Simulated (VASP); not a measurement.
Write the native input for VASP 6.6.1 that does the following.

```
Task                   : band structure
Functional             : LDA
Potentials or basis    : VASP PAW LDA potentials, release 64 (P, W_sv)
Cutoff                 : 520 eV
k mesh                 : 12 × 12 × 8
Occupations            : methfessel-paxton, width 0.1 eV
Spin                   : no spin polarisation
Further INCAR settings : ALGO = Normal; EDIFF = 1e-07
```

The structure of P2W lies in POSCAR:

```
P2W                                     
1.0
    1.5761567444     -5.5677125937      0.0000000000
    1.5761567444      5.5677125937      0.0000000000
    0.0000000000      0.0000000000      4.9560510856
  P               W             
     4     2
Direct
     0.5701372618226079    0.4298627381773922    0.1171639430585423
     0.4298627381773922    0.5701372618226079    0.6171639430585423
     0.7029190471508829    0.2970809528491171    0.7995064758495034
     0.2970809528491171    0.7029190471508829    0.2995064758495035
     0.9069092116710595    0.0930907883289404    0.0003295810919559
     0.0930907883289404    0.9069092116710595    0.5003295810919559
```

These files were run (other wordings do the same):

INCAR

```
PREC = Accurate
ENCUT = 520
EDIFF = 1E-7
ISMEAR = 1
SIGMA = 0.1
LREAL = F
LASPH = T
NELM = 80
ALGO = Normal
ISIF = 2
LWAVE = F
LCHARG = F
LMAXMIX = 4
GGA = CA
KPAR = 4
```

KPOINTS

```
Automatic mesh
0
Gamma
  12 12 8
```

KPOINTS_OPT

```
explicit points
198
Reciprocal
 0.0000000000  0.0000000000  0.0000000000 1
 0.0300118483  0.0300118483  0.0000000000 1
 0.0600236966  0.0600236966  0.0000000000 1
 0.0900355449  0.0900355449  0.0000000000 1
 0.1200473932  0.1200473932  0.0000000000 1
 0.1500592415  0.1500592415  0.0000000000 1
[... 190 lines left out ...]
-0.5000000000  0.5000000000  0.5277028300 1
-0.5000000000  0.5000000000  0.4722971700 1
```

Potentials or basis: VASP PAW LDA potentials, release 64 (P, W_sv).

Command:

```console
$ cat potpaw_LDA.64/P/POTCAR potpaw_LDA.64/W_sv/POTCAR > POTCAR
$ mpirun -np 4 vasp_std > vasp.out
```

It gave:

The pressure is -3.0 GPa and the largest force is 0.107 eV/Å. The band gap along the path is none (metal or under the smearing width).

Caveat: spin-orbit coupling is left out, which moves the levels of the heavy elements.

Wall time 2.2 min on 4 MPI ranks on Intel(R) Xeon(R) 6975P-C (Granite Rapids), with other jobs on the host, peak memory 0.77 GiB a rank.
